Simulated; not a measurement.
CsGeCl3 (R3m) from a database structure, relaxed with r2SCAN. Space group R3m (No. 160), trigonal; conventional cell a = 7.715 Å, c = 9.498 Å, 32.64 Å³ an atom. Cs has 12 Cl at 3.87–3.89 Å; Ge has 6 Cl at 2.37–3.10 Å; Cl has 2 Ge at 2.37–3.10 Å and 4 Cs at 3.87–3.89 Å.

```xyz
5
Lattice="3.8577 2.2272 3.1661 -3.8577 2.2272 3.1661 0.0000 -4.4544 3.1661" Properties=species:S:1:pos:R:3 pbc="T T T"
Cs    0.0000    0.0000    9.4796
Ge    0.0000    0.0000    4.8915
Cl    0.0000   -2.0074    6.1516
Cl   -1.7385    1.0037    6.1516
Cl    1.7385    1.0037    6.1516
```

5 runs of the program on this cell differ in the functional (and in the settings that go with it). Levels are in eV from each run's valence top; v1 is the last filled band, c1 the first empty one.

Run A, mean stress 0.0 GPa (compression positive):
```tsv
point	v2	v1	c1	c2
Γ	-2.74	-2.47	4.10	4.70
T	-2.40	0.00	2.43	2.43
L	-2.83	-1.63	3.24	5.31
S₀	-2.44	-0.76	2.83	2.88
```

Run B, mean stress +0.4 GPa (compression positive):
```tsv
point	v2	v1	c1	c2
Γ	-3.08	-2.76	4.37	5.13
T	-2.75	0.00	2.88	2.88
L	-3.19	-1.78	3.74	5.65
S₀	-2.79	-0.83	3.29	3.36
```

Run C, mean stress +0.3 GPa (compression positive):
```tsv
point	v2	v1	c1	c2
Γ	-3.18	-2.86	5.20	5.97
T	-2.85	0.00	3.69	3.69
L	-3.30	-1.83	4.57	6.49
S₀	-2.89	-0.86	4.11	4.18
```

Run D, mean stress +1.0 GPa (compression positive):
```tsv
point	v2	v1	c1	c2
Γ	-2.54	-2.32	3.61	4.37
T	-2.21	0.00	2.13	2.13
L	-2.64	-1.57	2.92	4.84
S₀	-2.25	-0.74	2.50	2.58
```

Run E, mean stress -2.0 GPa (compression positive):
```tsv
point	v2	v1	c1	c2
Γ	-2.47	-2.27	3.24	4.12
T	-2.12	0.00	1.99	1.99
L	-2.57	-1.56	2.82	4.55
S₀	-2.17	-0.73	2.37	2.47
```

Q: Match the runs to LDA, PBE, r2SCAN, HSE06, DDH-PBE0.

A: A is r2SCAN, B is HSE06, C is DDH-PBE0, D is PBE, E is LDA. In order of the gap: LDA 1.99, PBE 2.13, r2SCAN 2.43, HSE06 2.88, DDH-PBE0 3.69 eV. The stress vanishes for r2SCAN, which relaxed the cell.

The values are computed, spin-unpolarised, and not measurements.

Spin-orbit coupling is left out.

The program warns that its thresholds are loose for a hybrid's stress.

The meshes of the hybrids are coarse, so their gaps aren't converged to the digits shown.

Run times: 8 timed runs behind this (inputs of 5 atoms) needed 5.3 s to 2.6 min of wall time each (median 24 s), on 4 threads of Arm Neoverse V1. Among them: LDA single point, 5.3 s; PBE band structure, 9.3 s; r2SCAN single point, 11 s; PBE relaxation, 16 s; r2SCAN relaxation, 32 s; HSE06 single point, 1.9 min. Launch command: `dft run input.yaml --threads 4 --pin off --max-ram 5529MiB --backend cpu --events-out ev --progress --plain --runs-dir out`. This isn't a like-for-like benchmark. The hosts were shared with other jobs. The program was a development build.
